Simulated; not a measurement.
## ZrO2: reading a single point

```
Zr O
1.0
     5.07820    0.00000    0.00000
     0.00000    5.13989    0.00000
    -0.84077    0.00000    5.17388
Zr O
4 8
Direct
  0.27580 0.04110 0.20820
  0.72420 0.54110 0.29180
  0.72420 0.95890 0.79180
  0.27580 0.45890 0.70820
  0.07030 0.33590 0.34060
  0.92970 0.83590 0.15940
  0.92970 0.66410 0.65940
  0.07030 0.16410 0.84060
  0.44230 0.75490 0.47890
  0.55770 0.25490 0.02110
  0.55770 0.24510 0.52110
  0.44230 0.74510 0.97890
```

Method: r2SCAN, no spin polarisation; PAW, plane waves to 500 eV, 5×5×5 Γ-centred mesh, fermi-dirac occupations (width 0.1 eV), atoms fixed.

Q: Is the cell too large or too small?

A: The pressure is 11.8 GPa (compression positive), so with the atoms held at these fractions the cell would first expand. The principal stresses 11.1, 11.5, 12.8 GPa differ, so its shape would change too.

Q: What is the band gap?

A: The gap is 4.31 eV, indirect (the least direct gap found is 4.37 eV). A semilocal functional usually gives too small a gap.

Q: Which atom feels the largest force, and which way?

A: The largest is on Zr2 (and as large on other atoms): 0.45 eV/Å, components (-0.37, -0.03, -0.25). It makes 110° with the line to a nearest neighbour, O6 at 2.02 Å.

Q: Which orbitals make up the band edges?

A: Within 0.7 eV of the edges, the states project mainly on O p (95 %) below the gap and on Zr d (85 %) above it.

Q: What is the formation energy?

A: -3.73 eV an atom against the elements' usual phases (free molecules for gases, crystals otherwise, with no correction for O₂ or N₂), so it is bound against them; other compounds may still compete. Relaxing would lower it.

Q: What do density and ELF say about some of the short contacts?

A: Zr–O at 2.02 Å: least valence density 0.78 e/Å³ and ELF 0.25 there. These are pseudo-fields; inside the PAW spheres they differ from the all-electron ones.

Q: Which element gives electrons and which takes them?

A: Bader charges in e: Zr +2.68, O -1.37 to -1.31. In the mean Zr gives up most and O takes most.

Origin: a database entry at a rescaled volume. Caveats: atoms or cell far from equilibrium.

The run behind this (12 atoms in its input) took 2.6 min of wall time on one thread (processor not recorded). The program was a development build.
